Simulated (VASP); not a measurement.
NdN:

```
CELL_PARAMETERS angstrom
0.00000 2.56600 2.56600
2.56600 0.00000 2.56600
2.56600 2.56600 0.00000
ATOMIC_POSITIONS crystal
Nd 0.50000 0.50000 0.50000
N 0.00000 0.00000 0.00000
```

* Program: VASP 6.6.1
* Task: relaxation of cell and atoms
* Functional: r2SCAN
* Dispersion: D3(BJ)
* Potentials or basis: VASP PAW PBE potentials, release 64 (Nd, N)
* Cutoff: 600 eV
* k mesh: 7 × 7 × 7
* Occupations: fermi-dirac, width 0.05 eV
* Spin: collinear spin, ferromagnetic start
* Starting moments: [3.0, 0.0] μB

At the start: pressure -3.1 GPa; volume 16.90 Å³/atom.

Question: How do energy, volume and symmetry change on relaxing?

Answer: Over 3 steps the energy falls by 3.7 meV/atom and the volume is 16.51 Å³/atom (-2.3 %); space group Fm-3m (No. 225, to 0.05 Å); moment 3.00 μB per cell.

Step by step:
```
step  energy change (eV)  largest force (eV/Å)  pressure (GPa)  volume (Å³)
   1              0.0000                0.0000           -3.05        33.79
   2              0.0010                0.0000            3.57        32.24
   3             -0.0075                0.0000           -0.01        33.02
```

Final structure:
```yaml
crystal:
  lattice:
    - [0.00000, 2.54644, 2.54644]
    - [2.54644, 0.00000, 2.54644]
    - [2.54644, 2.54644, 0.00000]
  atoms:
    - { symbol: Nd, position: [0.50000, 0.50000, 0.50000] }
    - { symbol: N, position: [0.00000, 0.00000, 0.00000] }
```

Caveat: the magnetic or orbital state may not be the lowest; the PAW data sets were made with another functional, which shifts forces and pressure a little; without U or exact exchange the f levels are misplaced, which can close gaps and shift moments and volumes; pairwise dispersion overbinds metals, which lowers pressure and volume.

The r2SCAN+D3(BJ) cell relaxation behind this (2 atoms in its input) took 18 min of wall time on one MPI rank of Intel Xeon Platinum 8259CL (Skylake/Cascade Lake). Command: `mpirun -np 1 vasp_std > vasp.out`. The host was shared with other jobs, which can slow a run.
